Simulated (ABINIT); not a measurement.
The system is HfPbO3.

```
Pb Hf O
1.0
     4.15548    0.00000    0.00000
     0.00000    4.15548    0.00000
     0.00000    0.00000    4.15548
Pb Hf O
1 1 3
Direct
  0.00000 0.00000 0.00000
  0.50000 0.50000 0.50000
  0.50000 0.50000 0.00000
  0.50000 0.00000 0.50000
  0.00000 0.50000 0.50000
```

The cell comes from a database or a generator and needn't be the stable form of this composition.

```yaml
Program: ABINIT 10.8.3 (patched build)
Task: relaxation of cell and atoms
Functional: LDA
Potentials_or_basis: PseudoDojo NC SR LDA v0.4.1 standard
Cutoff: 1143 eV
k_mesh: 5 × 5 × 5
Occupations: fermi-dirac, width 0.05 eV
Spin: no spin polarisation
```

At the start: pressure -11.3 GPa; volume 14.35 Å³/atom.

**Question.** Where does the relaxation end?

**Answer.** Over 5 steps the energy falls by 34.9 meV/atom and the volume is 13.42 Å³/atom (-6.5 %); space group Pm-3m (No. 221, to 0.05 Å).

The path:
```tsv
step	energy change (eV)	largest force (eV/Å)	pressure (GPa)	volume (Å³)
1	0.0000	0.0000	-11.31	71.76
2	-0.1330	0.0000	-5.88	69.30
3	-0.1743	0.0000	0.62	66.88
4	-0.1747	0.0000	-0.03	67.11
5	-0.1747	0.0000	0.00	67.10
```

Final structure:
```
Pb Hf O
1.0
     4.06350    0.00000    0.00000
     0.00000    4.06350    0.00000
     0.00000    0.00000    4.06350
Pb Hf O
1 1 3
Direct
  0.00000 0.00000 0.00000
  0.50000 0.50000 0.50000
  0.50000 0.50000 0.00000
  0.50000 0.00000 0.50000
  0.00000 0.50000 0.50000
```

The LDA cell relaxation behind this (5 atoms in its input) needed 6.5 min of wall time on one thread of Arm Neoverse V2. The command was `abinit run.abi > log 2>&1`. The host was shared, so the time is rough.
